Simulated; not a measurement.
## AlP with Eu replacing Al: field gradients at two levels of theory

Cell: a supercell of AlP (zinc blende type, F-43m) built from a COD entry, with the ions relaxed around the defect (PBE).

Space group F-43m (No. 216); a = 16.3530 Å.

```
site  Wyckoff  site symmetry       x       y       z
  Eu       4a           -43m  0.0000  0.0000  0.0000
 Al2      48h            ..m  0.1682  0.9995  0.1682
 Al5      16e            .3m  0.3331  0.8331  0.1669
 Al9      16e            .3m  0.6664  0.6664  0.3336
Al15      24f           2.mm  0.5000  0.6669  0.5000
 P28      16e            .3m  0.0944  0.9056  0.0944
 P29      24g           2.mm  0.2500  0.9169  0.2500
 P33      48h            ..m  0.5834  0.7502  0.4166
 P41      16e            .3m  0.4166  0.5834  0.4166
 P54       4c           -43m  0.7500  0.2500  0.7500
```

One atom of each set is listed; the run and its k-mesh use a cell of 54 atoms with edges of 11.56, 11.56, 11.56 Å.

First run. Computed with an electronic-structure code: DFT, PBE, plane waves and PAW, scalar-relativistic, collinear spin, 420 eV cutoff, Γ-centred 2×2×2 k-points, Fermi–Dirac smearing 0.01 eV, cell charge -1. Start moments as typed (μB): 7 on each Eu, none on the rest.

```json
{"site": "Eu", "V_zz (10²¹ V/m²)": "0.00", "η": "–", "m (μB)": "6.54"}
{"site": "Al2", "V_zz (10²¹ V/m²)": "0.73", "η": "0.65", "m (μB)": "0.00"}
{"site": "Al5", "V_zz (10²¹ V/m²)": "0.15", "η": "0.00", "m (μB)": "0.00"}
{"site": "Al9", "V_zz (10²¹ V/m²)": "0.10", "η": "0.00", "m (μB)": "0.00"}
{"site": "Al15", "V_zz (10²¹ V/m²)": "-0.068", "η": "0.72", "m (μB)": "0.00"}
{"site": "P28", "V_zz (10²¹ V/m²)": "-6.37", "η": "0.00", "m (μB)": "-0.01"}
{"site": "P29", "V_zz (10²¹ V/m²)": "-1.71", "η": "0.12", "m (μB)": "0.00"}
{"site": "P33", "V_zz (10²¹ V/m²)": "0.11", "η": "0.86", "m (μB)": "0.00"}
{"site": "P41", "V_zz (10²¹ V/m²)": "-0.091", "η": "0.00", "m (μB)": "0.00"}
```

Second run. The same atoms and settings, except that the functional is r2SCAN and the cutoff is 500 eV.

Q: What does the second run give?

A: 

| site | V_zz | η | change of V_zz | m (μB) |
| --- | --- | --- | --- | --- |
| Eu | 0.00 | – | 0.00 | 6.62 |
| Al2 | 0.74 | 0.65 | +0.01 | 0.00 |
| Al5 | 0.16 | 0.00 | +0.01 | 0.00 |
| Al9 | 0.10 | 0.00 | 0.00 | 0.00 |
| Al15 | -0.066 | 0.82 | 0.00 | 0.00 |
| P28 | -6.41 | 0.00 | -0.04 | -0.01 |
| P29 | -1.74 | 0.11 | -0.03 | 0.00 |
| P33 | -0.13 | 0.95 | – | 0.00 |
| P41 | -0.100 | 0.00 | -0.01 | 0.00 |

The largest change of V_zz along a kept axis is on P28, from -6.37 to -6.41. In per cent, |V_zz| changes by +1 on P (all sites that start above 2). On P33 the largest principal value lies along another axis in the second run, so the two V_zz can't be compared directly. Other sites without a gradient aren't listed.

The defect repeats with the cell of 54 atoms, so it feels its images: sites between two images don't show the values beside a lone defect, and zeros or small values of η there can come from the images' arrangement. The relaxation keeps the site symmetry -43m of the start, so the impurity can't leave its site; a distortion that would localise the partly filled state isn't explored. A uniform background compensates the cell's charge. The defect cell has no gap above 0.1 eV on its mesh, so the values can hang on the smearing and the k-mesh. Without spin–orbit coupling the gradients at and beside Eu can be off by some per cent, at some sites by more.
For the second run: The program didn't check the stability of this electronic state in full, so a lower one may lie near. With these PAW files V_zz is typically within 2 to 3 % of all-electron values, but misses above 10 % occur on Al.

Run times: of two timed runs behind this (inputs of 54 atoms), the shorter took 1.8 min of wall time and the longer 1.9 min, on 4 threads of AMD EPYC 9B45 (Zen 5) or Arm Neoverse V2. Launch command: `dft run input.yaml --threads 4 --pin off --max-ram 8192MiB --backend cpu --events-out ev --progress --plain --runs-dir out`. The hosts were shared with other jobs. The program was a development build.
